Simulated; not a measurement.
**ZrSe2: one crystal by all-electron and frozen-core methods**

The same cell of ZrSe2 is computed with LAPW, all electrons, PAW with frozen cores and datasets made for this crystal, to set the results side by side.

The COD entry's cell or inner coordinates are ideal or old and differ from later refinements, so a difference from it is no clean test against experiment.

Computed with an electronic-structure code (DFT PBE, scalar-relativistic, unless a step's input says otherwise).

## (1) The starting structure

Symmetry: P-3m1, No. 164, trigonal system. The conventional cell has a = 3.798 Å, b = 3.798 Å, c = 6.192 Å, α = 90.00°, β = 90.00°, γ = 120.00°. Zr (site symmetry -3m) has 6 Se at 2.68 Å as nearest neighbours. Around Se (site symmetry 3m) lie 3 Zr at 2.68 Å.

Structure file:

```cif
data_structure
_symmetry_space_group_name_H-M 'P 1'
_symmetry_Int_Tables_number 1
_cell_length_a 3.7980
_cell_length_b 3.7980
_cell_length_c 6.1920
_cell_angle_alpha 90.000
_cell_angle_beta 90.000
_cell_angle_gamma 120.000
_cell_volume 77.35
loop_
_atom_site_label
_atom_site_type_symbol
_atom_site_fract_x
_atom_site_fract_y
_atom_site_fract_z
_atom_site_occupancy
Zr1 Zr 0.00000 0.00000 0.00000 1
Se1 Se 0.33333 0.66667 0.25000 1
Se2 Se 0.66667 0.33333 0.75000 1
```

The structure is an experimental refinement, used without relaxation.

Atoms are numbered in the order of the input: Zr1, Se2, Se3.

## (2) LAPW, all electrons

Input file input.yaml:

```yaml
crystal:
  lattice:
    - [3.7979980586, 0.0, 0.0]
    - [-1.8989990293, 3.2891628022, 0.0]
    - [0.0, 0.0, 6.192]
  atoms:
    - { symbol: Zr, position: [0.0, 0.0, 0.0] }
    - { symbol: Se, position: [0.3333333333, 0.6666666667, 0.25] }
    - { symbol: Se, position: [0.6666666667, 0.3333333333, 0.75] }
kpoints:
  mp_grid: { grid: [9, 9, 5] }
  band_path:
    path:
      - [0.0, 0.0, 0.0]
      - [0.5, 0.0, 0.0]
      - [0.3333333333, 0.3333333333, 0.0]
      - [0.0, 0.0, 0.0]
      - [0.0, 0.0, 0.5]
      - [0.5, 0.0, 0.5]
      - [0.3333333333, 0.3333333333, 0.5]
      - [0.0, 0.0, 0.5]
      - [0.5, 0.0, 0.5]
    npoints: 8
scf:
  occupations: { method: fermi_dirac, width: 0.02 }
hamiltonian:
  xc: pbe
  pseudopotentials: { kind: all_electron, lapw: { basis_error: 0.001 } }
output:
  forces: true
  stress: true
  eigenvalues: true
  populations: true
  dos: { projected: true, de: 0.2, e_range: [-14, 8] }
```

## (3) PAW with frozen cores

input.yaml: that of step 2 with these lines changed.

```diff
@@ -27,3 +27,3 @@
   xc: pbe
-  pseudopotentials: { kind: all_electron, lapw: { basis_error: 0.001 } }
+  pseudopotentials: { kind: paw }
 output:
@@ -32,3 +32,5 @@
   eigenvalues: true
+  efg: { contact_densities: true }
   populations: true
+  bader: true
   dos: { projected: true, de: 0.2, e_range: [-14, 8] }
```

## (4) Datasets made for this crystal

input.yaml: that of step 3 with these lines changed.

```diff
@@ -27,3 +27,3 @@
   xc: pbe
-  pseudopotentials: { kind: paw }
+  pseudopotentials: { kind: all_electron, datasets: crystal }
 output:
@@ -33,4 +33 @@
   efg: { contact_densities: true }
-  populations: true
-  bader: true
-  dos: { projected: true, de: 0.2, e_range: [-14, 8] }
```

(Steps that only read results are left out.)

Before running it: what results should come out? Wanted: pressure; gap; largest force; Bader charges.

**Answer**, as computed:

| quantity | value |
| --- | --- |
| pressure | LAPW 1.93, PAW 1.92, crystal datasets 1.93 GPa |
| gap (LAPW) | 0.37 eV, indirect from Γ–M to L |
| largest force | LAPW 0.286, PAW 0.285, crystal datasets 0.286 eV/Å |
| Bader charges (PAW) | Zr1 +1.91, Se2 -0.95 e |

**Reading.** At this geometry the cell is under compression of 1.9 GPa, so it would expand if let go. A gap opens: 0.37 eV, indirect from Γ–M to L. It is the Kohn-Sham gap of a semilocal functional, which mostly lies below the gap found in experiment. A measured gap of ZrSe2 is 1.2 eV (indirect; quoted in “Stress-Tuned Optical Transitions in Layered 1T-MX2 (M= Hf, Zr, Sn; X= S, Se) Crystals”, 2022, arxiv:2210.12074); the calculated 0.37 eV misses it by -69.0 %. Semilocal functionals fall short of gaps. The calculation has no temperature and no excitons, and leaves out spin-orbit coupling. The top eV of the valence band is mostly Se 4p (89 % of the projected weight). The projection holds only the free atom's occupied shells (Zr 5s, Zr 4d, Se 4s, Se 4p in this range). The field gradient at Zr1, the largest by crystal datasets, is -2.30 by PAW and -2.27 by crystal datasets (10²¹ V/m²), within 5 %. Spin–orbit coupling is left out, which moves gradients at and beside heavy atoms by some per cent and at worst by a factor of two. In pressure, PAW differs from LAPW by -0.01 GPa and less than 0.01 eV in the gap. The forces differ by at most 1 meV/Å in a component, on a largest force of 0.286 eV/Å.

**Sources of the measured values.**

From “Stress-Tuned Optical Transitions in Layered 1T-MX2 (M= Hf, Zr, Sn; X= S, Se) Crystals”, 2022, arxiv:2210.12074, for a bulk crystal of ZrSe2: band gap 1.2 eV (indirect).

Cost: 3 timed runs behind this (inputs of 3 atoms) took 22 to 28 s of wall time each, on one thread (processor not recorded). The program was a development build.
